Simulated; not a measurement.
**Sensitivity of the gradients in Tl2S with potassium replacing Tl to the input**

Cell: a cell of Tl2S (space group R3) built from an entry of the Crystallography Open Database (COD), with all atoms left at the host's positions.

```xyz
27
Lattice="6.0750 3.5074 6.0633 -6.0750 3.5074 6.0633 0.0000 -7.0148 6.0633" Properties=species:S:1:pos:R:3 pbc="T T T"
Tl   -5.7810   -1.3714   10.7060
Tl    4.0781   -4.3208   10.7060
Tl    1.7028    5.6922   10.7060
Tl    0.1853   -4.4912   10.3641
Tl    3.7969    2.4061   10.3641
Tl   -3.9822    2.0852   10.3641
Tl    0.2497    2.5102   10.3222
Tl   -2.2988   -1.0389   10.3222
Tl    2.0491   -1.4714   10.3222
K    -3.7944   -2.3920   14.0293
Tl    3.9688   -2.0901   14.0293
Tl   -0.1744    4.4821   14.0293
Tl    2.0108    0.8642    7.6022
Tl   -1.7539    1.3093    7.6022
Tl   -0.2570   -2.1735    7.6022
Tl    2.0048    0.8320   13.6728
Tl   -1.7229    1.3202   13.6728
Tl   -0.2819   -2.1521   13.6728
S     0.0000    0.0000    0.6639
S     0.0000    0.0000    5.5995
S     0.0000    0.0000   11.6519
S    -3.9974   -0.0386    6.5526
S     2.0321   -3.4425    6.5526
S     1.9653    3.4811    6.5526
S     4.1006   -0.1045   11.7629
S    -1.9598    3.6035   11.7629
S    -2.1408   -3.4990   11.7629
```

Sites (sets of like atoms) are named by element and the number of their first atom in this list.

Reference run. Level of theory: DFT, PBE, plane waves and PAW, scalar-relativistic, 420 eV cutoff, Γ-centred 2×2×2 k-points, Fermi–Dirac smearing 0.01 eV.

Q: The input is changed as follows: `scf.convergence.dr2_threshold`: not typed → 1e-16; `scf.max_iter`: not typed → 75. What happens to V_zz (10²¹ V/m²) and η?

A: 

```
site  atom  V_zz reference  η reference  V_zz changed  η changed
 Tl1     1          -14.19         0.56        -14.19       0.56
 Tl3     3          -14.64         0.51        -14.64       0.51
 Tl4     4          -11.95         0.84        -11.95       0.84
 Tl8     8           12.36         0.66         12.36       0.66
   K    10           -0.91         0.39         -0.91       0.39
Tl13    13          -13.89         0.64        -13.89       0.64
Tl14    14          -13.87         0.55        -13.87       0.55
Tl15    15          -15.24         0.62        -15.24       0.62
Tl18    18          -11.88         0.76        -11.88       0.76
 S19    19           -3.74         0.39         -3.74       0.39
 S23    23           -3.80         0.60         -3.80       0.60
 S24    24           -2.02         0.38         -2.02       0.38
```

All printed values agree. The table leaves out 15 of the 27 sites, with |V_zz| up to 15.23; their tensors move by 0.01 at most along any direction. SCF iterations: 8 and 18. The changed input holds an SCF threshold far outside the usual range, which doesn't reach the result here.

On the reference run: The defect repeats with the cell of 27 atoms, so it feels its images: sites between two images don't show the values beside a lone defect, and zeros or small values of η there can come from the images' arrangement. S and Tl carry a gradient in the pure host already, so the values there aren't the defect's effect alone. Spin–orbit coupling is left out, which by the program's warning shifts gradients at and beside heavy atoms such as Tl by some per cent, and by up to a factor of two. With a gap of 0.9 eV on this mesh, small gradients can still move by 0.1 × 10²¹ V/m² or more as the k-mesh gets denser. The neighbours have not yet relaxed around the defect (largest force 0.72 eV/Å), so a real crystal will differ.

Run times: of two timed runs behind this (inputs of 27 atoms), the shorter took 1.9 min of wall time and the longer 2.8 min, on one thread of Arm Neoverse V1. Launch command: `dft run input.yaml --threads 1 --pin off --max-ram 3072MiB --backend cpu --events-out ev --progress --plain --runs-dir out`. The machines were shared, and the program was a development build.
